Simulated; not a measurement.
# Property card for Na₂Te

Theory: DFT PBEsol, scalar-relativistic, plane waves, PAW.

Plane waves to 420 eV, a k mesh through Γ of 6×6×6 on the computed 3-atom cell and Gaussian smearing (0.02 eV); no spin polarisation.

The structure is relaxed at this level of theory with its symmetry kept. Whether it is the stable form of this composition wasn't checked.

```xyz
3
Lattice="0.0000 3.6228 3.6228 3.6228 0.0000 3.6228 3.6228 3.6228 0.0000" Properties=species:S:1:pos:R:3 pbc="T T T"
Na    1.8114    1.8114    1.8114
Na    5.4341    5.4341    5.4341
Te    0.0000    0.0000    0.0000
```

Q: Formation energy from the elements' standard states (uncorrected)?

A: -0.903 eV/atom.

Q: Kohn–Sham band gap?

A: 2.02 eV, direct at Γ.

Q: Löwdin character of the top 1 eV of the valence band?

A: Te 5p 94 %.

Q: Löwdin character of the lowest 1 eV of the conduction band?

A: Na 3s 57 %, Te 5s 20 %, Te 5p 14 %, unprojected 8 %.

Q: Electron masses at the edge by Cartesian direction of the standard setting (m_e; degenerate bands sorted by energy; no spin-orbit coupling)?

A: x: 0.21; y: 0.21; z: 0.21.

Q: Hole masses at the edge by Cartesian direction of the standard setting (m_e; degenerate bands sorted by energy; no spin-orbit coupling)?

A: x: 1.6, 1.6, 0.28; y: 1.6, 1.6, 0.28; z: 1.6, 1.6, 0.28.

Q: Bulk modulus?

A: 20.2 GPa.

Q: Its pressure derivative?

A: 4.3.

Q: Electronic dielectric constant xx, yy, zz of the standard setting (independent particles)?

A: 5.0, 5.0, 5.0.

Q: Bader charges (e)?

A: Na (2 in the cell) 0.80, Te (1 in the cell) -1.60.

Spin-orbit coupling is left out, which matters for the bands of heavy elements.

Cost: 13 of the runs behind this took 1.9 to 25 s of wall time each (median 2.6 s), on 1 to 4 threads of Arm Neoverse V1 (where recorded). Of these: PBEsol single point (8 runs), 1.9 to 23 s each on one thread; PBEsol cell relaxation, 10 s on one thread. Launch command of the longest: `dft run input.yaml --threads 1 --pin off --max-ram 2560MiB --backend cpu --events-out ev --progress --plain --runs-dir out`. This isn't a like-for-like benchmark. Some hosts were shared with other jobs. The program was a development build.
